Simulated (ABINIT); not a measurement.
Crystal: TaSe2.

```
CELL_PARAMETERS angstrom
3.50985 0.00000 0.00000
-1.75492 3.03962 0.00000
0.00000 0.00000 6.59960
ATOMIC_POSITIONS crystal
Ta 0.00000 0.00000 0.00000
Se 0.33333 0.66667 0.24661
Se 0.66667 0.33333 0.75339
```

The cell is a database's computed one.

Base run:

```yaml
Program: ABINIT 10.8.3 (patched build)
Functional: BP86
Potentials_or_basis: JTH PAW PBE v2.0
Cutoff: 517 eV
k_mesh: 9 × 9 × 4
Occupations: fermi-dirac, width 0.05 eV
Spin: no spin polarisation
```

Its results: band gap on the k mesh none (metal or under the smearing width); pressure 1.8 GPa; largest force 0.293 eV/Å.

Q: After a change of settings the same cell gave: band gap on the k mesh none (metal or under the smearing width); pressure 3.5 GPa; largest force 0.389 eV/Å. Which change was it?
A. functional from BP86 to RPBE
B. functional from BP86 to rPW86PBE
C. functional from BP86 to PBE; k mesh from 9 × 9 × 4 to 4 × 4 × 2
D. functional from BP86 to PBEsol; k mesh from 9 × 9 × 4 to 5 × 5 × 2

A: A.

Caveats: the PAW data sets were made with another functional, which shifts forces and pressure a little; spin-orbit coupling is left out, which moves the levels of the heavy elements; this functional lacks dispersion, which binds the layers, so the pressure and a relaxed spacing across them are unreliable (some runs).

Time and hardware: 12 timed runs behind this (inputs of 3 atoms) took 20 s to 2.8 min of wall time each (median 2 min), on one thread of Intel Xeon at 2.7 GHz. Of these: PBEsol single point (3 runs), 24 to 41 s each; RPBE band structure, 1.9 min; rPW86PBE band structure, 2 min; PBE band structure, 2.6 min. The times give a sense of scale, and aren't a controlled comparison. The hosts were shared with other jobs, which can slow a run.
